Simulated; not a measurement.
The system is BeSe.

```
Se Be
1.0
     0.00000    2.53500    2.53500
     2.53500    0.00000    2.53500
     2.53500    2.53500    0.00000
Se Be
1 1
Direct
  0.75000 0.75000 0.75000
  0.00000 0.00000 0.00000
```

Base run:

* Program: an electronic-structure code
* Functional: LDA
* Potentials or basis: all-electron LAPW, scalar-relativistic
* Cutoff: 259 eV (chosen from the basis error)
* Basis error allowed: 0.001 eV/atom
* k mesh: 9 × 9 × 9
* Occupations: fermi-dirac, width 0.05 eV
* Spin: no spin polarisation

Its results: band gap on the k mesh 2.47 eV, indirect (least direct gap 4.49 eV); pressure 0.6 GPa.

Problem. After a change of settings the same cell gave: band gap on the k mesh 2.62 eV, indirect (least direct gap 4.70 eV); pressure 5.4 GPa. Which change was it?
A. functional from LDA to PBE
B. functional from LDA to r2SCAN
C. functional from LDA to PBEsol

Solution. A.

PBE binds less tightly than LDA, so the same cell stands under more pressure.

Caveats: the mesh misses the band edges, which the band path finds closer together.

Wall-clock times with 2 atoms in the input: LDA band structure, 8.4 s; PBEsol band structure, 8.9 s; PBE band structure, 9.3 s; r2SCAN band structure, 11 s. They ran on one thread of Arm Neoverse V2. The times give a sense of scale, and aren't a controlled comparison. The hosts were shared with other jobs. The program was a development build.
